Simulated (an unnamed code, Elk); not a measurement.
# Bands of PtRh

```
Rh Pt
1.0
     1.37026    0.79112    4.47624
    -1.37026    0.79112    4.47624
     0.00000   -1.58224    4.47624
Rh Pt
1 1
Direct
  0.50000 0.50000 0.50000
  0.00000 0.00000 0.00000
```

Atom numbers follow the list: Rh1, Pt2.

Structure from Materials Project entry mp-1219734 (possibly hypothetical), not relaxed further.

Spin polarisation is left out, and whether a magnetic state lies lower isn't shown here.

Spin–orbit coupling is left out, though it moves levels of the heavy atoms by tenths of an eV or more.

Theory: DFT, PBE, all-electron APW+lo, Dirac cores, scalar-relativistic bands (Elk 11.2.3 with local patches).

Sampling and basis: a Γ-centred 12×12×12 k mesh, Fermi–Dirac smearing of 0.0272 eV, R·Kmax = 8 on the mean sphere radius, lmax = 10, no spin polarisation; the unnamed code's LAPW agrees with Elk's plain run of this crystal in finding no gap (where the two part, Elk's levels and gaps are left out).

Points in fractions of the reciprocal vectors of this cell: Γ (0, 0, 0), T (0.5, 0.5, 0.5), H2 (0.813, 0.187, 0.5), H0 (0.5, -0.187, 0.187), L (0.5, 0, 0), S0 (0.344, -0.344, 0), S2 (0.656, 0, 0.344), F (0.5, 0, 0.5). The path joins them by straight lines in the order Γ–T–H2–H0–L–Γ–S0–S2–F; legs that retrace an earlier one aren't tabulated. Energies are in eV from the Fermi level.

(1) List the levels at T between -20 and 10 eV.

(2) List the levels at Γ between -20 and 10 eV.

(3) List the levels at S2 between -20 and 10 eV.

(4) What is the band gap?

Results:

(1) -8.35, -6.05, -4.16, -3.64 (×2), -3.29, -2.48 (×2), -1.54 (×2), -0.78 (×2).

(2) -9.46, -6.57, -3.91 (×2), -3.33, -3.13 (×2), -1.28 (×2), 0.04, 0.32 (×2), 7.18.

(3) -5.61, -5.11, -4.89, -4.70, -3.91, -2.77, -1.78, -1.37, -0.26, 0.12, 5.26, 6.08, 7.27, 8.69.

(4) none: with an odd electron count and no spin polarisation the bands can't all be full, a metal in this set-up (spin order or a larger cell could open a gap).

Wall-clock with 2 atoms in the input: unnamed code, 3.1 min on one thread of Arm Neoverse V1. The unnamed code was a development build.
